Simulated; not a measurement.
What moves the field gradients of K2PbS2O8?

Cell of run 1: a Materials Project structure (computed, not necessarily an observed phase), taken as it stands.

Space group R-3m:H (No. 166); a = 5.5934, c = 21.2514 Å, γ = 120.00°.

```
site  Wyckoff  site symmetry       x       y       z
   K       6c             3m  0.0000  0.0000  0.7963
  Pb       3a            -3m  0.0000  0.0000  0.0000
   S       6c             3m  0.0000  0.0000  0.5991
  O6      18h             .m  0.1458  0.2917  0.5749
 O11       6c             3m  0.0000  0.0000  0.3313
```

One atom of each set is listed; the run and its k-mesh use a cell of 13 atoms with edges of 7.79, 7.79, 7.79 Å.

All runs are DFT with the program (plane waves and PAW, scalar-relativistic unless spin–orbit coupling is named, Γ-centred meshes, Fermi–Dirac smearing where given) in this cell.

Run 1: PBE, atoms as given; 420 eV, 5×5×5 k-points, smearing 0.02 eV.
Run 2: r2SCAN, atoms as given; 500 eV, 5×5×5 k-points, smearing 0.02 eV.
Run 3: PBE with spin–orbit coupling, atoms as given; 420 eV, 5×5×5 k-points, smearing 0.02 eV.

```json
{"run": "1", "Pb V_zz (η)": "-15.29 (0.00)", "S V_zz (η)": "-0.80 (0.00)", "O6 V_zz (η)": "13.35 (0.10)", "O11 V_zz (η)": "13.05 (0.00)"}
```

The results of the other runs, out of order. V_zz in 10²¹ V/m²; 4 of the 5 sets of like atoms are followed.

```json
{"result": "A", "Pb V_zz (η)": "-14.43 (0.00)", "S V_zz (η)": "-0.82 (0.00)", "O6 V_zz (η)": "13.85 (0.09)", "O11 V_zz (η)": "13.46 (0.00)"}
{"result": "B", "Pb V_zz (η)": "-16.23 (0.00)", "S V_zz (η)": "-0.83 (0.00)", "O6 V_zz (η)": "13.32 (0.12)", "O11 V_zz (η)": "13.08 (0.00)"}
```

Q: Which result belongs to which run?

A: A is run 2, B is run 3. Taken one at a time, spin–orbit coupling moves the tensors on these sites by up to 0.94 (largest principal value of the change, on Pb), the functional (r2SCAN with its higher cutoff) by 0.86 (Pb).

In run 2 the atoms aren't at the calculated equilibrium (largest force 0.52 eV/Å).

Run times: 3 timed runs behind this (inputs of 13 atoms) took 24 s to 3.9 min of wall time each, on one thread of Arm Neoverse V1. Launch command: `dft run input.yaml --threads 1 --pin off --max-ram 2560MiB --backend cpu --events-out ev --progress --plain --runs-dir out`. The hosts were shared with other jobs. The program was a development build.
